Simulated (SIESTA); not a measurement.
**SiO2 in SIESTA: convergence with ElectronicTemperature**

SiO2:

```
CELL_PARAMETERS angstrom
4.97559 0.00000 0.00000
0.00000 4.97559 0.00000
0.00000 0.00000 6.90089
ATOMIC_POSITIONS crystal
Si 0.81074 0.80934 0.50114
Si 0.68854 0.30439 0.25056
Si 0.30161 0.69754 0.75048
Si 0.19515 0.19572 0.00358
O 0.76955 0.11002 0.43318
O 0.88210 0.23673 0.06602
O 0.11957 0.76523 0.56514
O 0.26531 0.37424 0.81606
O 0.23573 0.88169 0.93104
O 0.72847 0.61970 0.32505
O 0.39488 0.25800 0.18314
O 0.61946 0.74369 0.67962
```

The cell comes from a database or a generator and needn't be the stable form of this composition.

The cell isn't the ideal one: atoms moved at random, drawn with an rms of 0.05 Å.

- Program: SIESTA 5.4.2
- Task: single point
- Functional: PBEsol
- Potentials or basis: PseudoDojo 0.4 standard (PBEsol files)
- Basis: DZP (energy shift 0.003 Ry)
- Grid cutoff: 800 Ry
- Energy shift: 0.003 Ry
- k mesh: 4 × 4 × 3
- Occupations: fermi-dirac, width 0.5 eV
- Spin: no spin polarisation

These are the settings of the first run; the series varies ElectronicTemperature, with any setting tied to it.

Hardware: 1 thread of Arm Neoverse V1, on a shared host.

```
ElectronicTemperature  energy less the tightest run, at zero smearing (meV/atom)  largest force (eV/Å)  SCF cycles  CPU time (s)  peak memory (GiB)
                  0.5                                                       0.84                 3.562           9           140               0.74
                  0.3                                                       0.01                 3.565           9           140               0.74
                  0.2                                                       0.00                 3.566           9           140               0.74
                  0.1                                                       0.00                 3.566           9           140               0.74
                 0.05                                                       0.00                 3.566           9           140               0.74
                0.025                                                       0.00                 3.566           9           140               0.74
                 0.01                                                       0.00                 3.566           9           140               0.74
```

Against the tightest run, the energy stays within 1 meV/atom from 0.5 on; the largest force stays within 0.005 eV/Å from 0.5 on. The tightest run that finished is the yardstick and may itself not be fully converged.
